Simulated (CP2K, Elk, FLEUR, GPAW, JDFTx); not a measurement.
**Fitting the LDA energy curve of C**

It takes space group Fd-3m (No. 227, cubic). The conventional cell has a = 3.567 Å, b = 3.567 Å, c = 3.567 Å, α = 90.00°, β = 90.00°, γ = 90.00°. Around C (site symmetry -43m) lie 4 C at 1.54 Å.

The cell was scaled at fixed shape and fractions and run with CP2K, GTH_POTENTIALS C GTH-PADE-q4; TZVP-MOLOPT-PBE-GTH basis; LDA, k mesh 13 × 13 × 13 on the cell of 2 atoms, fermi-dirac occupations of 0.01 eV, no spin polarisation, no spin-orbit coupling. Energies are those that the program minimises, any entropy of the smearing included.

```csv
V (Å³/atom),energy over the lowest row (meV/atom)
5.3315,10.70
5.4450,1.75
5.5584,0.00
5.6718,4.82
5.7853,15.58
5.8987,?
6.0122,52.88
```

Task: Fit the third-order Birch-Murnaghan form, give V0, B0 and B′, and predict the energy left open.

Result: With y = (V0/V)^(2/3), E = E0 + (9 V0 B0/16) [(y - 1)³ B′ + (y - 1)² (6 - 4y)]. Least squares through the rows shown give V0 = 5.5304 Å³/atom, E0 = -0.20 meV, B0 = 461.4 GPa (1 eV/Å³ = 160.218 GPa) and B′ = 3.65, with a largest miss of 0.01 meV. At V = 5.8987 the form with these constants gives 31.75 meV; the run gave 31.78 meV an atom. Other set-ups at this level, from all their volumes (Å³/atom, GPa): Elk, all-electron APW+lo, large basis: V0 5.510, B0 467.8; FLEUR, all-electron, FLAPW: V0 5.506, B0 468.2; GPAW, the program's PAW data sets (release 1.2.1) made for this functional: V0 5.513, B0 467.7; JDFTx, PseudoDojo-SR-LDA-0.4.1-standard: V0 5.533, B0 465.3. Measured volume: 5.672 Å³/atom at 293.15 K (COD entry, doi:10.1021/ja01156a043), so the fit lies -2.5 % from it. Measured modulus: 443 GPa (arxiv:1701.05631), so the fit lies +4.2 % from it. The runs are for a static lattice.

The fit describes a very stiff crystal whose energy rises faster on compression than on expansion. The stiffness comes from short, directional sp³ bonds: a change in volume at fixed shape must stretch or compress every bond, with no soft bond-angle route to relieve the strain. The close match at the omitted volume supports the fitted form as an interpolation, but says little about strong compression.

All the set-ups give a smaller volume and a higher modulus than measured, and they differ from one another by much less than from the measured volume. The volume error therefore lies mainly outside the numerical implementation. LDA's usual overbinding accounts for its direction, and zero-point motion, appreciable for so light an atom, would expand the lattice and soften it, closing part of both gaps. The slightly lower modulus found here may reflect the pseudopotential or the local basis. The curve doesn't address the stability of diamond relative to graphite.

Wall times with 2 atoms in the input, where recorded: LDA equation of state in GPAW, 90 s on one thread of Arm Neoverse V1. The hosts were shared with other jobs.
